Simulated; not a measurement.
# Calculated with an electronic-structure code: CeSi2Ir2, single run

Launch command:

```bash
dft run input.yaml --threads 1 --pin off --max-ram 2560MiB --backend cpu --events-out ev --progress --plain --runs-dir out
```

The input file (plane waves):

```yaml
crystal:
  lattice:
    - [0.0, 4.140424, 0.0]
    - [4.140424, 0.0, 0.0]
    - [2.070212, 2.070212, -5.149755]
  atoms:
    - { symbol: Ce, position: [0.0, 0.0, 0.0] }
    - { symbol: Ir, position: [0.75, 0.25, 0.5] }
    - { symbol: Ir, position: [0.25, 0.75, 0.5] }
    - { symbol: Si, position: [0.3758, 0.3758, 0.2484] }
    - { symbol: Si, position: [0.6242, 0.6242, 0.7516] }
  symmetry: { tolerance: 0.0003 }
kpoints:
  mp_grid: { grid: [5, 5, 5], shift: [0, 0, 0] }
magnetization:
  spin_polarized: false
scf:
  occupations: { method: fermi_dirac }
hamiltonian:
  pseudopotentials: { kind: paw }
  xc: pbe
  hubbard: { sites: [{ species: Ce, l: f, u_eff: 6.0 }], double_counting: fll }
basis:
  ecutwfc: 420
output:
  forces: true
  stress: true
  eigenvalues: true
```

Origin of the cell: a database entry, scaled a little.

The smearing width isn't typed, so it takes its default of 0.1 eV.

Output (shortened):

```
Ce: projections on atomic orbitals take those of the free atom [Kr 4d10] 4f1 5s2 5p6 5d1 6s2, of charge +0.00 (hamiltonian.pseudopotentials.projection_atoms); the dataset's partial waves leav […]
Ir: projections on atomic orbitals take those of the free atom [Kr 4d10 4f14] 5s2 5p6 5d7 6s2, of charge +0.00 (hamiltonian.pseudopotentials.projection_atoms); the dataset's partial waves lea […]
Si: projections on atomic orbitals take those of the free atom [Ne] 3s2 3p2, of charge +0.00 (hamiltonian.pseudopotentials.projection_atoms); the dataset's partial waves leave at most 6.1e-8 […]
band count auto-derived: 37, from the close of a first SCF at 33 (N_el = 54.0; filled up to band 27; 33 by the electrons, moments and atoms)
Pseudopotentials: kind: paw
Pseudopotential: Ce, paw, valence charge 12, recommended cutoff 420 eV (normal), Ce.paw
Pseudopotential: Ir, paw, valence charge 17, recommended cutoff 420 eV (normal), Ir.paw
Pseudopotential: Si, paw, valence charge 4, recommended cutoff 420 eV (normal), Si.paw
Functional definition: PBE
  exchange = pbe_x(kappa = kappa, mu = beta*pi^2/3)
  correlation = pbe_c(beta = beta)
Crystal: 5 atoms, lattice volume = 88.283 Å³
[… 11 lines left out …]
Initial density: superposition of atomic densities (chi_scale 0.1, normalization cell, long waves kept (reshape's long-wave potential 0.00 eV rms))
Functional: x = pbe(κ = 0.804, μ = 0.219515), c = pbe(β = 0.066725)
SCF iter   1: F=—  HF=-31725.893257 eV  Δρ=1.53e-1  dr2=1.35e1
SCF iter   2: F=—  HF=-31721.306768 eV  Δρ=7.76e-2  dr2=3.04e0  defer=9
SCF iter   3: F=—  HF=-31725.663161 eV  Δρ=4.99e-1  dr2=2.92e2  defer=2  recentre
SCF iter   4: F=—  HF=-31720.775562 eV  Δρ=8.13e-2  dr2=7.51e0
SCF iter   5: F=—  HF=-31720.725039 eV  Δρ=1.63e-2  dr2=3.97e-1
SCF iter   6: F=—  HF=-31721.059102 eV  Δρ=7.19e-2  dr2=6.11e0  defer=8  recentre
SCF iter   7: F=—  HF=-31720.727192 eV  Δρ=3.08e-2  dr2=1.37e0  defer=7
SCF iter   8: F=—  HF=-31720.685989 eV  Δρ=4.24e-2  dr2=2.18e0  defer=3
SCF iter   9: F=—  HF=-31720.691501 eV  Δρ=3.46e-2  dr2=1.54e0
SCF iter  10: F=—  HF=-31720.487004 eV  Δρ=1.07e-2  dr2=1.89e-1  defer=2
[… 4 lines left out …]
SCF iter  15: F=—  HF=-31720.053068 eV  Δρ=4.41e-2  dr2=2.05e0  defer=2  recentre
SCF iter  16: F=—  HF=-31720.200384 eV  Δρ=1.88e-2  dr2=3.62e-1  defer=3
SCF iter  17: F=—  HF=-31720.484524 eV  Δρ=9.65e-3  dr2=9.51e-2  defer=4
SCF iter  18: F=—  HF=-31720.572020 eV  Δρ=2.60e-3  dr2=7.59e-3  defer=10
SCF iter  19: F=—  HF=-31720.575628 eV  Δρ=2.73e-3  dr2=7.95e-3  defer=5
SCF iter  20: F=—  HF=-31720.575842 eV  Δρ=1.01e-3  dr2=1.17e-3
SCF iter  21: F=—  HF=-31720.575894 eV  Δρ=3.44e-4  dr2=1.45e-4
SCF iter  22: F=—  HF=-31720.575912 eV  Δρ=5.22e-5  dr2=4.05e-6
SCF iter  23: F=—  HF=-31720.575921 eV  Δρ=1.23e-5  dr2=1.29e-7
SCF iter  24: F=-31720.575921 eV  HF=-31720.575921 eV  Δρ=7.24e-6  dr2=5.55e-8
SCF 2 converged in 3 iterations: F = -31720.575928 eV  dr2 = 3.24e-8
SCF converged after 27 iterations (24 of them on 33 bands)
Free energy (F): -31720.575928 eV
Harris-Foulkes:  -31720.575928 eV  (|F-HF|=2.35e-8)
Internal energy: -31720.421226 eV  (E = F + TS)
E sigma→0 (E₀):  -31720.498577 eV
Entropy (-TS):   -0.154701 eV (-30.940 meV/atom)
Fermi energy:    16.464875 eV
--- Per-component energies (eV) ---
  E_band       = -378.519130
  E_kinetic    = 1715.414198
  E_local      = -4290.031796  (includes V_loc(G=0)·N_el)
  E_nonlocal   = 127.397176
  E_hartree    = 1722.827105
  E_xc         = -878.977229
  E_vxc        = -953.564692  (∫ρ·V_xc dr)
  E_hubbard    = 1.934208  (on-site DFT+U / exact-exchange correction)
  E_vhub       = 1.701033  (the Hubbard potential's part of the band-sum identity)
  E_paw        = -24941.285841  (= ΣΔE_a)
  E_vpaw       = -425.087772  (= ΣTr[D̂ρ^β])
  E_aug_tail   = 0.000129  (compensation charges beyond the density's cutoff)
  E_ewald      = -5177.699176
  E_smearing   = -0.154701  (= −TS)
  Σ components = -31720.575928   (vs F -31720.575928, Δ=0.00e0)
--- Forces (eV/Å), atoms counted from 1 ---
  atom   1  Ce     0.000000     0.000000     0.000000
  atom   2  Ir     0.000000     0.000000     0.000000
  atom   3  Ir     0.000000     0.000000    -0.000000
  atom   4  Si     0.000000     0.000000     0.213877
  atom   5  Si     0.000000     0.000000    -0.213877
  max |Σ_I F_I| component: 2.78e-17 eV/Å
--- Stress (GPa, compression-positive) ---
       -6.209538       0.000000       0.000000
        0.000000      -6.209538       0.000000
        0.000000       0.000000      -5.723852
  P = ⅓ Tr σ = -6.0476 GPa (-60.476 kbar)
Occupation matrices written to <dir>
```

Caveats: no spin polarisation, so a magnetic state may lie lower; no spin-orbit coupling, though heavy elements are present; the k mesh is coarse if the cell is a metal.

It ran for 26 s on 1 thread of Intel(R) Xeon(R) Platinum 8488C (Sapphire Rapids), on a shared host, peak memory 0.47 GiB, from the program's own first density.
